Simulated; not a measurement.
ScF3: the effect of functional

Crystal: ScF3.

```
Sc F
1.0
     3.95822    0.00000    0.00000
     0.00000    3.95822    0.00000
     0.00000    0.00000    3.95822
Sc F
1 3
Direct
  0.00000 0.00000 0.00000
  0.00000 0.00000 0.50000
  0.00000 0.50000 0.00000
  0.50000 0.00000 0.00000
```

The cell isn't the ideal one: volume scaled by 0.96.

Alike in all runs:

```yaml
Program: an electronic-structure code
Task: single point
Potentials_or_basis: all-electron LAPW, scalar-relativistic
Cutoff: 365 eV (chosen from the basis error)
Basis_error_allowed: 0.002 eV/atom
k_mesh: 7 × 7 × 7
Occupations: fermi-dirac, width 0.05 eV
Spin: no spin polarisation
```

**Question.** One run gave: gap on the mesh 6.45 eV; pressure 1.3 GPa. Which functional did it use?
A. LDA
B. PBEsol
C. r2SCAN

**Answer.** A.

```tsv
functional	gap on the mesh (eV)	pressure (GPa)
LDA	6.45	1.3
PBEsol	6.53	5.0
r2SCAN	7.32	5.9
```

Caveats: an odd mesh through Γ misses points on the zone boundary, where band edges often lie.

Wall-clock times with 4 atoms in the input: PBEsol single point, 8.4 s; LDA single point, 8.5 s; r2SCAN single point, 11 s. They ran on 2 threads of Arm Neoverse V1. This isn't a like-for-like benchmark. The hosts were shared, and the program was a development build.
